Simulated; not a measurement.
# Convergence of SrC2 with the plane-wave cutoff

These are results of an electronic-structure code, DFT PBE, scalar-relativistic, plane waves, PAW, not measurements.

```
CELL_PARAMETERS angstrom
-2.00323 2.00730 3.34554
2.02559 -2.11653 3.42557
2.02044 2.13374 -3.41197
ATOMIC_POSITIONS crystal
Sr 0.01097 0.00866 0.01125
C 0.42034 0.39679 0.00829
C 0.58996 0.61017 0.01905
```

| Property | Result |
| --- | --- |
| Γ-centred k-mesh | 8×8×8 |
| occupation rule | Gaussian smearing, 0.02 eV |
| spin treatment | unpolarised |
| valence charge of the PAW sets | Sr 10, C 4 |

The atoms are held and the plane-wave cutoff is swept. Energies are extrapolated to zero smearing and count from the reference run, 600 eV. The cell was strained and its atoms displaced at random, so that forces don't vanish. Pressure is positive in compression and holds a correction for the finite cutoff (Pulay stress).

```csv
cutoff (eV),ΔE (meV/atom),P (GPa),largest change of a force component (eV/Å),gap on mesh (eV),plane waves at Γ
200,1089,1.88,0.339,1.417,361
250,340,0.89,0.627,1.570,513
300,93.8,0.78,0.306,1.607,667
350,?,?,?,?,?
420,?,?,?,?,?
600,0.00,0.33,0.000,1.630,1881
```

(1) Fill in the withheld rows.

## Answers

(1) The withheld rows:

| cutoff (eV) | ΔE (meV/atom) | P (GPa) | largest change of a force component (eV/Å) | gap on mesh (eV) | plane waves at Γ |
| --- | --- | --- | --- | --- | --- |
| 350 | 21.4 | 0.43 | 0.076 | 1.628 | 837 |
| 420 | 1.98 | 0.33 | 0.007 | 1.630 | 1113 |

5 further runs of this set didn't finish or converge.

Time and hardware: 6 timed runs behind this (PBE single point; inputs of 3 atoms) needed 3.5 to 13 s of wall time each (median 5.8 s), on 2 threads (processor not recorded). The program was a development build.
